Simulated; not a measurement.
The elements of this relaxed trial crystal are hidden behind letters.

```
lattice vectors (Å)
   4.2342    0.0000    0.0000
   0.0000    4.2342    0.0000
   0.0000    0.0000    4.2342
fractional positions
X 0.5000 0.5000 0.5000
Z 0.0000 0.0000 0.0000
Q 0.5000 0.0000 0.0000
Q 0.0000 0.5000 0.0000
Q 0.0000 0.0000 0.5000
```

These are results of DFT PBE, scalar-relativistic, plane waves, PAW, not measurements. Cutoff 420 eV, Γ-centred 10×10×10 mesh (5-atom cell), Gaussian smearing of 0.10 eV, collinear spin.

```
Space group                                 : Pm-3m (No. 221)
Conventional cell                           : a = 4.234 Å
Volume per atom                             : 15.18 Å³
Density                                     : 6.84 g/cm³
Formation energy                            : −0.10 eV/atom
Gap on the 10×10×10 mesh of the 5-atom cell : 0 eV (a metal)
Net moment per atom                         : 0.73 μB
```

Energies are uncorrected and count from the elements' standard states at the same level.

Problem. X is a d-block element of period 4, Z is a p-block element of period 6 and Q is a p-block element of period 2. Which elements are they?

Solution. X = Fe, Z = Bi, Q = O, so the formula is FeBiO3, here in the cubic perovskite type. Density times volume gives a mean mass of 6.84 × 15.18/1.6605 = 62.5 u per atom, and this set has 62.6 u. Fe is surrounded by 12 O at 2.99 Å (long contacts); Bi is surrounded by 6 O at 2.12 Å; O is surrounded by 2 Bi at 2.12 Å, 4 Fe at 2.99 Å and 8 O at 2.99 Å. Other sets within the hints have nearly the same mass, so mass alone doesn't settle it; this one was computed.

These runs have no spin–orbit coupling, which can matter for Bi. In such compounds of Fe a zero gap at this level may well be an artefact, since no Hubbard U is applied. Another magnetic order may lie lower. A structure relaxed within its symmetry needn't be a true minimum. Another cell of FeBiO3 relaxed alike, in P4mm (a Materials Project cell), lies 1.06 eV/atom lower, so this cell isn't the stable form at this level.

Wall-clock times with 5 atoms in the input, where recorded: PBE single point, 5.3 s; PBE cell relaxation (3 runs), 15 s to 4.7 min each. They ran on one thread of Arm Neoverse V2. Launch command: `dft run input.yaml --threads 1 --pin off --max-ram 2560MiB --backend cpu --events-out ev --progress --plain --runs-dir out`. Each time covers all that its run computed. The hosts were shared, and the program was a development build.
